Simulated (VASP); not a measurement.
# GaSb (F-43m) in VASP: notebook

GaSb is run at these levels: BLYP+D3(BJ), PBE+D4, BLYP+D4, SVWN5; tasks: single point.

All numbers are computed with VASP 6.6.1; they aren't measurements. Logs are shortened: lines on timing, memory, paths and dates and some standing lists are left out, and cuts for length are marked.

**What was measured.**

A printed reference work, data compilation reports, for a bulk crystal of GaSb at 4.2 K: band gap 0.811 eV (direct).

The runs below are set against these values where they give the same quantity.

## (1) The cell of the first run

It takes space group F-43m (No. 216, cubic). The conventional cell has a = 6.077 Å, b = 6.077 Å, c = 6.077 Å, α = 90.00°, β = 90.00°, γ = 90.00°. Sb (site symmetry -43m) has 4 Ga at 2.63 Å within 3.5 Å. Within 3.5 Å of Ga (site symmetry -43m) lie 4 Sb at 2.63 Å.

## (2) Single point, BLYP+D3(BJ)

INCAR

```
PREC     = Accurate       # precision mode
ENCUT    = 520            # plane-wave cutoff, eV
EDIFF    = 1E-6           # SCF threshold, eV
ISMEAR   = -1             # smearing method
SIGMA    = 0.05           # smearing width, eV
LREAL    = False          # projectors in reciprocal space
LASPH    = True           # aspherical terms in the spheres
NELM     = 100            # most SCF steps
ALGO     = Normal         # electronic algorithm
ISIF     = 2              # what is computed and relaxed
LWAVE    = False          # write WAVECAR
LCHARG   = False          # write CHGCAR
GGA      = B5             # functional
ALDAX    = 1.0          
AGGAX    = 1.0          
AGGAC    = 1.0          
ALDAC    = 0.0          
IVDW     = 12             # dispersion correction
VDW_S6   = 1.0          
VDW_S8   = 2.6996       
VDW_A1   = 0.4298       
VDW_A2   = 4.2359       
NBANDS   = 16             # bands
```

KPOINTS

```
regular mesh
0
Gamma
  8 8 8
```

POSCAR

```
GaSb
1.0
    0.0000000000      3.0384691801      3.0384691801
    3.0384691801      0.0000000000      3.0384691801
    3.0384691801      3.0384691801      0.0000000000
Sb Ga
1 1
Direct
    0.7500000000      0.7500000000      0.7500000000
    0.0000000000      0.0000000000      0.0000000000
```

Potentials or basis: VASP PAW PBE potentials, release 64 (Sb, Ga_d).

Launch:

```console
> cat potpaw_PBE.64/Sb/POTCAR potpaw_PBE.64/Ga_d/POTCAR > POTCAR
> mpirun -np 1 vasp_std > vasp.out
```

OUTCAR:

```text
PREC = Accurate
   ENCUT = 520
   EDIFF = 1E-6
   ISMEAR = -1
   LREAL = False
   LASPH = True
   NELM = 100
   ISIF = 2
   GGA = B5
   IVDW = 12
 IVDW          = 12

 ion  position               nearest neighbor table
   1  0.750  0.750  0.750-   2 2.63   2 2.63   2 2.63   2 2.63
   2  0.000  0.000  0.000-   1 2.63   1 2.63   1 2.63   1 2.63

  LATTYP: Found a face centered cubic cell.
 ALAT       =     6.0769383602

  Lattice vectors:

 A1 = (   0.0000000000,   3.0384691801,   3.0384691801)
 A2 = (   3.0384691801,   0.0000000000,   3.0384691801)
 A3 = (   3.0384691801,   3.0384691801,   0.0000000000)

Analysis of symmetry for initial positions (statically):
=====================================================================
 Subroutine PRICEL returns:
 Original cell was already a primitive cell.

 Routine SETGRP: Setting up the symmetry group for a
 face centered cubic supercell.

 Subroutine GETGRP returns: Found 24 space group operations
 (whereof 24 operations were pure point group operations)
 out of a pool of 48 trial point group operations.

The static configuration has the point symmetry T_d .

Analysis of symmetry for dynamics (positions and initial velocities):
=====================================================================
 Subroutine PRICEL returns:
 Original cell was already a primitive cell.

 Routine SETGRP: Setting up the symmetry group for a
 face centered cubic supercell.

 Subroutine GETGRP returns: Found 24 space group operations
 (whereof 24 operations were pure point group operations)
 out of a pool of 48 trial point group operations.

The dynamic configuration has the point symmetry T_d .

 Subroutine INISYM returns: Found 24 space group operations
 (whereof 24 operations are pure point group operations),
 and found     1 'primitive' translations

----------------------------------------------------------------------------------------

                                     Primitive cell

  volume of cell :      56.1041

  direct lattice vectors                    reciprocal lattice vectors
     0.000000000  3.038469180  3.038469180    -0.164556548  0.164556548  0.164556548
     3.038469180  0.000000000  3.038469180     0.164556548 -0.164556548  0.164556548
     3.038469180  3.038469180  0.000000000     0.164556548  0.164556548 -0.164556548

  length of vectors
     4.297044323  4.297044323  4.297044323     0.285020302  0.285020302  0.285020302
[... 79 lines left out ...]
   ENCUT  =  520.0 eV  38.22 Ry    6.18 a.u.   7.99  7.99  7.99*2*pi/ulx,y,z
   NELM   =    100;   NELMIN=  2; NELMDL= -5     # of ELM steps
   EDIFF  = 0.1E-05   stopping-criterion for ELM
   LREAL  =      F    real-space projection
   EDIFFG = 0.1E-04   stopping-criterion for IOM
   NSW    =      0    number of steps for IOM
   IBRION =     -1    ionic relax: 0-MD 1-quasi-New 2-CG
   NFREE  =      0    steps in history (QN), initial steepest desc. (CG)
   ISIF   =      2    stress and relaxation
   ISYM   =      2    0-nonsym 1-usesym 2-fastsym
   POTIM  = 0.5000    time-step for ionic-motion
   TEBEG  =    0.0;   TEEND  =   0.0 temperature during run
   PSTRESS=    0.0 pullay stress
   NELECT =      18.0000    total number of electrons
   NUPDOWN=      -1.0000    fix difference up-down
   EMIN   =  10.00;   EMAX   =-10.00  energy-range for DOS
   EFERMI =   0.00;   METHOD = LEGACY
   ISMEAR =    -1;   SIGMA  =   0.05  broadening in eV -4-tet -1-fermi 0-gaus
   EFERMI_NEDOS =   21; number of points for ismear=-14 and -15
   IALGO  =     38    algorithm
   IMIX   =      4    mixing-type and parameters
     AMIX     =   0.40;   BMIX     =  1.00
     AMIX_MAG =   1.60;   BMIX_MAG =  1.00
  volume/ion in A,a.u.               =      28.05       189.30
  Fermi-wavevector in a.u.,A,eV,Ry     =   1.120730  2.117872 17.089391  1.256035
  Thomas-Fermi vector in A             =   2.257378
   LORBIT       =      0    0 simple, 1 ext, 2 COOP (PROOUT), +10 PAW based schemes
   GGA     = B5    functional components
   LHFCALC =     F    Hartree Fock is set to
   AEXX    =    0.0000 exact exchange contribution
   IVDW    =    12    specifies the selected vdW correction
   LEPSILON=     F    determine dielectric tensor
   LRPA    =     F    only Hartree local field effects (RPA)
 non-spin polarized calculation
  energy-cutoff  :      520.00
  volume of cell :       56.10
 maximum number of plane-waves:      1540
   NGX = 15   NGY = 15   NGZ = 15

 number of electron      17.9999985 magnetization

 Free energy of the ion-electron system (eV)
  ---------------------------------------------------
  ext. energy  EPLUGINS =         0.00000000
  ---------------------------------------------------
  free energy    TOTEN  =        -5.96594441 eV

  energy without entropy =       -5.96546525  energy(sigma->0) =       -5.96570483

 E-fermi :   5.5804     XC(G=0):  -8.6013

 val. band max:        5.5461540348   @ k =   0.0000   0.0000   0.0000
 cond. band min:       5.9508045383   @ k =   0.5000   0.0000   0.0000
 fundamental gap:      0.4046505035
 Fermi energy:         5.5803990410

 k-point     1 :       0.0000    0.0000    0.0000
  band No.  band energies     occupation
      1      -9.6309      2.00000
      2      -9.6309      2.00000
      3      -9.6309      2.00000
      4      -9.5774      2.00000
      5      -9.5774      2.00000
      6      -6.1139      2.00000
[... 433 lines left out ...]
      3      -9.6129      2.00000
      4      -9.5808      2.00000
      5      -9.5773      2.00000
      6      -4.0945      2.00000
[... 8 lines left out ...]
     15      15.4215      0.00000
     16      15.9001      0.00000

 [... further k-points ...]

------------------------ aborting loop because EDIFF is reached ----------------------------------------

 Edisp (eV)   -1.59437

 E8    (eV) :    -1.2107

  FORCE on cell =-STRESS in cart. coord.  units (eV):
  Direction    XX          YY          ZZ          XY          YZ          ZX
  --------------------------------------------------------------------------------------
  -------------------------------------------------------------------------------------
  Total       0.57439     0.57439     0.57439    -0.00000    -0.00000     0.00000
  in kB      16.40308    16.40308    16.40308    -0.00000    -0.00000     0.00000
  external pressure =       16.40 kB  Pullay stress =        0.00 kB

 VOLUME and BASIS-vectors are now :
 -----------------------------------------------------------------------------
  energy-cutoff  :      520.00
  volume of cell :       56.10
      direct lattice vectors                 reciprocal lattice vectors
     0.000000000  3.038469180  3.038469180    -0.164556548  0.164556548  0.164556548
     3.038469180  0.000000000  3.038469180     0.164556548 -0.164556548  0.164556548
     3.038469180  3.038469180  0.000000000     0.164556548  0.164556548 -0.164556548

 POSITION                                       TOTAL-FORCE (eV/Angst)
 -----------------------------------------------------------------------------------
      4.55770      4.55770      4.55770         0.000000     -0.000000     -0.000000
      0.00000      0.00000      0.00000        -0.000000      0.000000      0.000000
 -----------------------------------------------------------------------------------
    total drift:                               -0.000001     -0.000001     -0.000002

  FREE ENERGIE OF THE ION-ELECTRON SYSTEM (eV)
  ---------------------------------------------------
  free  energy   TOTEN  =        -7.5603165540 eV

  energy  without entropy=       -7.5598373940  energy(sigma->0) =       -7.56007697
```

stdout:

```text
POSCAR found type information on POSCAR SbGa
 POSCAR found :  2 types and       2 ions
 scaLAPACK will be used
 -----------------------------------------------------------------------------
|                                                                             |
|                                                                             |
|     You enforced a specific xc type in the INCAR file but a different       |
|     I HOPE YOU KNOW WHAT YOU ARE DOING!                                     |
|                                                                             |
 -----------------------------------------------------------------------------

 LDA part: xc-table for (Slater(with rela. corr.)+VWN5), standard interpolation
 POSCAR, INCAR and KPOINTS ok, starting setup
 FFT: planning ... GRIDC
 FFT: planning ... GRID_SOFT
 FFT: planning ... GRID
 WAVECAR not read
 entering main loop
```

It took 17 s on 1 thread of Intel Xeon 6975P-C (Granite Rapids), shared host; peak memory 0.19 GiB.

Results:

```yaml
Free_energy: -7.5603 eV
Pressure: 1.6 GPa
Dispersion_energy_per_atom: -0.797 eV
```

Levels at points of the mesh, in eV from the Fermi level:
```csv
k point,band 6,band 7,band 8,band 9,band 10,band 11,band 12,band 13
"(0.00, 0.00, 0.00)",-11.69,-0.07,-0.07,-0.07,-0.03,2.73,2.73,2.73
"(0.50, 0.00, 0.00)",-10.04,-6.53,-1.25,-1.25,0.37,3.75,3.75,6.62
"(0.50, 0.50, 0.00)",-9.18,-7.01,-2.68,-2.68,0.90,1.30,8.68,8.68
```

Caveat: the PAW data sets were made with another functional, which shifts forces and pressure a little; spin-orbit coupling is left out, which moves the levels of the heavy elements; pairwise dispersion overbinds metals, which lowers pressure and volume.

## (3) Single point, BLYP+D3(BJ)

This run uses another cell than the first one, of 28.62 Å³/atom, 1.020 times its volume.

INCAR

```
SYSTEM = GaSb
PREC = Accurate
ENCUT = 520
EDIFF = 1E-6
ISMEAR = -1
SIGMA = 0.05
LREAL = .FALSE.
LASPH = .TRUE.
NELM = 80
ALGO = Normal
ISIF = 2
LWAVE = .FALSE.
LCHARG = .FALSE.
GGA = B5
ALDAX = 1.0
AGGAX = 1.0
AGGAC = 1.0
ALDAC = 0.0
IVDW = 12
VDW_S6 = 1.0
VDW_S8 = 2.6996
VDW_A1 = 0.4298
VDW_A2 = 4.2359
NBANDS = 16
```

KPOINTS

```
regular mesh
0
G
  8 8 8
  0 0 0
```

POSCAR

```
GaSb
1.0
    0.0000000000      3.0590000000      3.0590000000
    3.0590000000      0.0000000000      3.0590000000
    3.0590000000      3.0590000000      0.0000000000
Sb Ga
1 1
Direct
    0.7500000000      0.7500000000      0.7500000000
    0.0000000000      0.0000000000      0.0000000000
```

Potentials or basis: VASP PAW PBE potentials, release 64 (Sb, Ga_d).

Launch:

```console
> cat potpaw_PBE.64/Sb/POTCAR potpaw_PBE.64/Ga_d/POTCAR > POTCAR
> mpirun -np 1 vasp_std > vasp.out
```

OUTCAR:

```text
SYSTEM = GaSb
   PREC = Accurate
   ENCUT = 520
   EDIFF = 1E-6
   ISMEAR = -1
   LREAL = .FALSE.
   LASPH = .TRUE.
   NELM = 80
   ISIF = 2
   GGA = B5
   IVDW = 12
 IVDW          = 12

 ion  position               nearest neighbor table
   1  0.750  0.750  0.750-   2 2.65   2 2.65   2 2.65   2 2.65
   2  0.000  0.000  0.000-   1 2.65   1 2.65   1 2.65   1 2.65

  LATTYP: Found a face centered cubic cell.
 ALAT       =     6.1180000000

  Lattice vectors:

 A1 = (   0.0000000000,   3.0590000000,   3.0590000000)
 A2 = (   3.0590000000,   0.0000000000,   3.0590000000)
 A3 = (   3.0590000000,   3.0590000000,   0.0000000000)

Analysis of symmetry for initial positions (statically):
=====================================================================
 Subroutine PRICEL returns:
 Original cell was already a primitive cell.

 Routine SETGRP: Setting up the symmetry group for a
 face centered cubic supercell.

 Subroutine GETGRP returns: Found 24 space group operations
 (whereof 24 operations were pure point group operations)
 out of a pool of 48 trial point group operations.

The static configuration has the point symmetry T_d .

Analysis of symmetry for dynamics (positions and initial velocities):
=====================================================================
 Subroutine PRICEL returns:
 Original cell was already a primitive cell.

 Routine SETGRP: Setting up the symmetry group for a
 face centered cubic supercell.

 Subroutine GETGRP returns: Found 24 space group operations
 (whereof 24 operations were pure point group operations)
 out of a pool of 48 trial point group operations.

The dynamic configuration has the point symmetry T_d .

 Subroutine INISYM returns: Found 24 space group operations
 (whereof 24 operations are pure point group operations),
 and found     1 'primitive' translations

----------------------------------------------------------------------------------------

[... 111 lines left out ...]
     AMIX     =   0.40;   BMIX     =  1.00
     AMIX_MAG =   1.60;   BMIX_MAG =  1.00
  volume/ion in A,a.u.               =      28.62       193.17
  Fermi-wavevector in a.u.,A,eV,Ry     =   1.113208  2.103657 16.860766  1.239231
  Thomas-Fermi vector in A             =   2.249790
   LORBIT       =      0    0 simple, 1 ext, 2 COOP (PROOUT), +10 PAW based schemes
   GGA     = B5    functional components
   LHFCALC =     F    Hartree Fock is set to
   AEXX    =    0.0000 exact exchange contribution
   IVDW    =    12    specifies the selected vdW correction
   LEPSILON=     F    determine dielectric tensor
   LRPA    =     F    only Hartree local field effects (RPA)
 non-spin polarized calculation
  energy-cutoff  :      520.00
  volume of cell :       57.25
 maximum number of plane-waves:      1572
   NGX = 17   NGY = 17   NGZ = 17

 number of electron      17.9999986 magnetization

 Free energy of the ion-electron system (eV)
  ---------------------------------------------------
  ext. energy  EPLUGINS =         0.00000000
  ---------------------------------------------------
  free energy    TOTEN  =        -6.01017880 eV

  energy without entropy =       -6.00969753  energy(sigma->0) =       -6.00993816

 E-fermi :   5.3449     XC(G=0):  -8.5165

 val. band max:        5.3028186028   @ k =   0.0000   0.0000   0.0000
 cond. band min:       5.6952940305   @ k =   0.5000   0.0000   0.0000
 fundamental gap:      0.3924754276
 Fermi energy:         5.3448968144

 k-point     1 :       0.0000    0.0000    0.0000
  band No.  band energies     occupation
      1      -9.7996      2.00000
      2      -9.7996      2.00000
      3      -9.7996      2.00000
      4      -9.7493      2.00000
      5      -9.7493      2.00000
      6      -6.1846      2.00000
[... 433 lines left out ...]
      3      -9.7829      2.00000
      4      -9.7523      2.00000
      5      -9.7491      2.00000
      6      -4.2281      2.00000
[... 8 lines left out ...]
     15      15.1711      0.00000
     16      15.6021      0.00000

 [... further k-points ...]

------------------------ aborting loop because EDIFF is reached ----------------------------------------

 Edisp (eV)   -1.55803

 E8    (eV) :    -1.1827

  FORCE on cell =-STRESS in cart. coord.  units (eV):
  Direction    XX          YY          ZZ          XY          YZ          ZX
  --------------------------------------------------------------------------------------
  -------------------------------------------------------------------------------------
  Total       0.19833     0.19833     0.19833    -0.00000     0.00000    -0.00000
  in kB       5.55042     5.55042     5.55042    -0.00000     0.00000    -0.00000
  external pressure =        5.55 kB  Pullay stress =        0.00 kB

 VOLUME and BASIS-vectors are now :
 -----------------------------------------------------------------------------
  energy-cutoff  :      520.00
  volume of cell :       57.25
      direct lattice vectors                 reciprocal lattice vectors
     0.000000000  3.059000000  3.059000000    -0.163452109  0.163452109  0.163452109
     3.059000000  0.000000000  3.059000000     0.163452109 -0.163452109  0.163452109
     3.059000000  3.059000000  0.000000000     0.163452109  0.163452109 -0.163452109

 POSITION                                       TOTAL-FORCE (eV/Angst)
 -----------------------------------------------------------------------------------
      4.58850      4.58850      4.58850        -0.000000     -0.000000      0.000000
      0.00000      0.00000      0.00000         0.000000      0.000000     -0.000000
 -----------------------------------------------------------------------------------
    total drift:                               -0.000001     -0.000001     -0.000001

  FREE ENERGIE OF THE ION-ELECTRON SYSTEM (eV)
  ---------------------------------------------------
  free  energy   TOTEN  =        -7.5682049551 eV

  energy  without entropy=       -7.5677236799  energy(sigma->0) =       -7.56796432
```

OSZICAR:

```text
N       E                     dE             d eps       ncg     rms          rms(c)
DAV:   1     0.839458748906E+02    0.83946E+02   -0.86095E+03   952   0.136E+03
DAV:   2     0.355659211544E+00   -0.83590E+02   -0.80572E+02  1088   0.295E+02
DAV:   3    -0.598336644673E+01   -0.63390E+01   -0.63107E+01  1128   0.658E+01
DAV:   4    -0.609529856557E+01   -0.11193E+00   -0.11192E+00  1208   0.965E+00
DAV:   5    -0.609784798285E+01   -0.25494E-02   -0.25494E-02  1136   0.130E+00    0.313E+00
DAV:   6    -0.603140381393E+01    0.66444E-01   -0.81271E-02  1312   0.420E+00    0.185E+00
DAV:   7    -0.600937987228E+01    0.22024E-01   -0.57523E-02  1048   0.176E+00    0.363E-01
DAV:   8    -0.600987842198E+01   -0.49855E-03   -0.53195E-03  1208   0.800E-01    0.101E-01
DAV:   9    -0.601015818542E+01   -0.27976E-03   -0.57526E-04  1064   0.223E-01    0.306E-02
DAV:  10    -0.601016804865E+01   -0.98632E-05   -0.26480E-05  1224   0.385E-02    0.109E-02
DAV:  11    -0.601017869209E+01   -0.10643E-04   -0.10418E-05  1016   0.281E-02    0.629E-03
DAV:  12    -0.601017880158E+01   -0.10949E-06   -0.31434E-07  1032   0.629E-03
   1 F= -.75682050E+01 E0= -.75679643E+01  d E =-.481275E-03
```

stdout:

```text
POSCAR found type information on POSCAR SbGa
 POSCAR found :  2 types and       2 ions
 scaLAPACK will be used
 -----------------------------------------------------------------------------
|                                                                             |
|                                                                             |
|     You enforced a specific xc type in the INCAR file but a different       |
|     I HOPE YOU KNOW WHAT YOU ARE DOING!                                     |
|                                                                             |
 -----------------------------------------------------------------------------

 LDA part: xc-table for (Slater(with rela. corr.)+VWN5), standard interpolation
 POSCAR, INCAR and KPOINTS ok, starting setup
 FFT: planning ... GRIDC
 FFT: planning ... GRID_SOFT
 FFT: planning ... GRID
 WAVECAR not read
 entering main loop
```

Run time: 20 s. Hardware: 1 thread of Intel Xeon 6975P-C (Granite Rapids), shared host; peak memory 0.19 GiB.

Results:

| Item | Value |
| --- | --- |
| Free energy | -7.5682 eV |
| Pressure | 0.6 GPa |
| Band gap on the k mesh | zero (filled and empty bands touch) |
| Dispersion energy per atom | -0.779 eV |

Caveat: the PAW data sets were made with another functional, which shifts forces and pressure a little; spin-orbit coupling is left out, which moves the levels of the heavy elements; pairwise dispersion overbinds metals, which lowers pressure and volume.

[end of part 1 of 2]
